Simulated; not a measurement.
Trial inputs on NiHg

The reference input for the program (plane-wave DFT with PAW):

```yaml
crystal:
  lattice:
    - [2.985, 0.0, 0.0]
    - [0.0, 2.985, 0.0]
    - [0.0, 0.0, 3.14]
  atoms:
    - { symbol: Ni, position: [0.5, 0.5, 0.5] }
    - { symbol: Hg, position: [0.0, 0.0, 0.0] }
basis:
  ecutwfc: 420
kpoints:
  mp_grid: { grid: [6, 6, 6] }
hamiltonian:
  xc: pbe
scf:
  occupations: { method: gaussian, width: 0.1 }
output:
  forces: true
  stress: true
  eigenvalues: true
```

Command:

```bash
dft run input.yaml --threads 1 --pin off --max-ram 1331MiB --backend cpu --events-out ev --progress --plain --runs-dir out
```

The run converges in 6 SCF iterations on 40 irreducible k-points: pressure 18.11 GPa, no gap.

These settings were drawn at random to show what each does; none of the numbers is a converged property of the crystal. Each trial's input is given as a difference from the reference's; energies are extrapolated to zero smearing where there is one, and pressure is positive in compression. Charged cells sit in a uniform background, and their pressures hang on that convention.

Trial 1:

```diff
 crystal:
   atoms:
-    - { symbol: Ni, position: [0.5, 0.5, 0.5] }
+    - { symbol: Ni2+, position: [0.5, 0.5, 0.5] }
 basis:
-  ecutwfc: 420
+  ecutwfc: 640
+  ecutrho_ratio: 12
 hamiltonian:
-  xc: pbe
+  xc: hse03
 scf:
+  max_iter: 53
```

The program refuses the input:

```text
Error: YAML parse error: error: line 7 column 17: `Ni2+` is not an element symbol (H … Og, case-exact)
```

Next try, with these keys changed back:

```diff
 crystal:
   atoms:
-    - { symbol: Ni2+, position: [0.5, 0.5, 0.5] }
+    - { symbol: Ni, position: [0.5, 0.5, 0.5] }
```

The program refuses the input:

```text
Error: YAML parse error: error: line 15 column 7: hamiltonian.xc: unknown variant `hse03`, expected one of `lda`, `lda-pw`, `pw92`, `pbe`, `pbesol`, `rpbe`, `revpbe`, `blyp`, `pbe0`, `revpbe0`, `b3lyp`, `b3lyp5`, `hse06`, `wpbeh`, `hiss`, `lc_wpbe`, `cam_b3lyp`, `hf`, `r2scan` …
```

Next try, with these keys changed back:

```diff
 hamiltonian:
-  xc: hse03
+  xc: pbe
```

The run converges in 6 SCF iterations on 40 irreducible k-points: energy 2.46 meV per atom below the reference, pressure 18.08 GPa, no gap.

Trial 2:

```diff
 kpoints:
-  mp_grid: { grid: [6, 6, 6] }
+  mp_grid: { grid: [3, 5, 1], shift: [0.5, 0.5, 0] }
 hamiltonian:
-  xc: pbe
+  xc: pbesol
 scf:
+  mixing: { q_tf: 0.89 }
+  initial_density: { chi_scale: 0, normalization: atom }
+  max_iter: 52
```

The run converges in 10 SCF iterations on 6 irreducible k-points: pressure 1.63 GPa, no gap. It warns that the mesh lowers the symmetry.

Trial 3:

```diff
-basis:
-  ecutwfc: 420
+basis: {}
 hamiltonian:
+  pseudopotentials: { kind: nc }
 scf:
+  eigensolver: { kind: davidson }
+  max_iter: 69
```

The run converges in 9 SCF iterations on 40 irreducible k-points: at 1400 eV, the cutoff that these potentials take when none is typed, pressure 18.26 GPa, no gap.

Trial 4:

```diff
 kpoints:
-  mp_grid: { grid: [6, 6, 6] }
+  mp_grid: { grid: [2, 2, 2] }
 scf:
-  occupations: { method: gaussian, width: 0.1 }
+  occupations: { method: fermi_dirac, width: "600 K" }
+  eigensolver: { kind: davidson, full_accuracy: true }
+  max_iter: 80
+  convergence: { dr2_threshold: "1e-10 eV" }
```

The run converges in 14 SCF iterations on 6 irreducible k-points: energy 661 meV per atom above the reference, pressure 25.85 GPa, no gap.

Trial 5:

```diff
 basis:
-  ecutwfc: 420
+  ecutwfc: "37 Ry"
 scf:
+  mixing: { ndim: 6, globalisation: backtrack }
+  initial_density: { chi_scale: 0, normalization: atom }
+  max_iter: 82
 output:
+  efg: {}
+relax:
+  adjacent_minimum: "off"
+  constraints: [{ sites: [0, 1] }]
```

The program refuses the input:

```text
Error: invalid value for `relax.constraints`: every degree of freedom is frozen — there is nothing to relax (a `cell:` block would make this a fixed-fractional-coordinate cell relaxation)
```

Next try, with these keys changed back:

```diff
-relax:
-  adjacent_minimum: "off"
-  constraints: [{ sites: [0, 1] }]
```

The run converges in 9 SCF iterations on 40 irreducible k-points: energy 1.97 meV per atom below the reference, pressure 18.09 GPa, no gap. It warns that field gradients leave spin–orbit coupling out.

Trial 6:

```diff
 scf:
-  occupations: { method: gaussian, width: 0.1 }
+  occupations: { method: methfessel_paxton, width: "0.02 Ry" }
```

The run converges in 6 SCF iterations on 40 irreducible k-points: energy 0.74 meV per atom below the reference, pressure 18.14 GPa, no gap.

Trial 7:

```diff
 basis:
-  ecutwfc: 420
+  ecutwfc: 500
 kpoints:
-  mp_grid: { grid: [6, 6, 6] }
+  mp_grid: { grid: [2, 2, 2] }
 hamiltonian:
-  xc: pbe
+  xc: r2scan
 scf:
+  n_extra_bands: 30
+  algorithm: direct_min
+  max_iter: 84
```

The run converges in 8 SCF iterations on 6 irreducible k-points: pressure 21.44 GPa, no gap.

Trial 8 (volume scaled):

```diff
 crystal:
   lattice:
-    - [2.985, 0.0, 0.0]
-    - [0.0, 2.985, 0.0]
-    - [0.0, 0.0, 3.14]
+    - [3.1273533162, 0.0, 0.0]
+    - [0.0, 3.1273533162, 0.0]
+    - [0.0, 0.0, 3.289745197]
+total_charge: 0.1
 basis:
-  ecutwfc: 420
+  ecutwfc: 210
 hamiltonian:
-  xc: pbe
+  xc: rpbe
 scf:
-  occupations: { method: gaussian, width: 0.1 }
+  occupations: { method: fermi_dirac, width: "0.02 Ry" }
+  max_iter: 20
```

The run converges in 8 SCF iterations on 40 irreducible k-points: pressure 5.78 GPa (with the neutralising background of the charged cell) (unreliable at so low a cutoff), no gap. It warns that the cutoff lies under the recommended one, 420 eV for these potentials.

Trial 9 (origin moved):

```diff
 crystal:
   atoms:
-    - { symbol: Ni, position: [0.5, 0.5, 0.5] }
-    - { symbol: Hg, position: [0.0, 0.0, 0.0] }
+    - { symbol: Ni, position: [1.43, 0.533, 1.009] }
+    - { symbol: Hg, position: [0.93, 0.033, 0.509] }
+  symmetry: { time_reversal: false }
 basis:
-  ecutwfc: 420
+  ecutwfc: "18 Ry"
+  xc_grid: 3
 hamiltonian:
-  xc: pbe
+  xc: rpbe
 scf:
+  n_extra_bands: 1
+  max_iter: 30
+  convergence: { dr2_threshold: "1e-9 eV" }
```

The program refuses the input:

```text
Error: inconsistent input (crystal.symmetry.time_reversal, crystal.symmetry.detect): time_reversal: false is refused where crystal.symmetry.detect is not typed false — with detection left on, false cannot take time reversal from the run: detection, or the section that takes its place, decides whether it is kept …
```

Next try, with these keys changed back:

```diff
 crystal:
   atoms:
-    - { symbol: Ni, position: [1.43, 0.533, 1.009] }
-    - { symbol: Hg, position: [0.93, 0.033, 0.509] }
+    - { symbol: Ni, position: [0.5, 0.5, 0.5] }
+    - { symbol: Hg, position: [0.0, 0.0, 0.0] }
```

The message stays the same; the change is kept.

Next try, with these keys changed back:

```diff
 crystal:
-  symmetry: { time_reversal: false }
```

The run converges in 8 SCF iterations on 40 irreducible k-points: pressure 25.91 GPa (unreliable at so low a cutoff), no gap. It warns that the cutoff lies under the recommended one, 420 eV for these potentials; that the SCF threshold is loose for the stress.

Trial 10:

```diff
 basis:
-  ecutwfc: 420
+  ecutwfc: 290
 kpoints:
-  mp_grid: { grid: [6, 6, 6] }
+  mp_grid: { grid: [4, 4, 4] }
 scf:
-  occupations: { method: gaussian, width: 0.1 }
+  occupations: { method: methfessel_paxton, width: 0.33 }
+relax:
+  adjacent_minimum: "off"
+  f_tol: 0.008
+  max_steps: 30
```

The relaxation ends after 1 step and 6 SCF iterations, 0.00 meV per atom in free energy under its start, at 13.99 Å³/atom: energy 277 meV per atom above the reference, pressure 19.07 GPa, no gap. It warns that the cutoff lies under the recommended one, 420 eV for these potentials; that the SCF threshold is loose for the stress.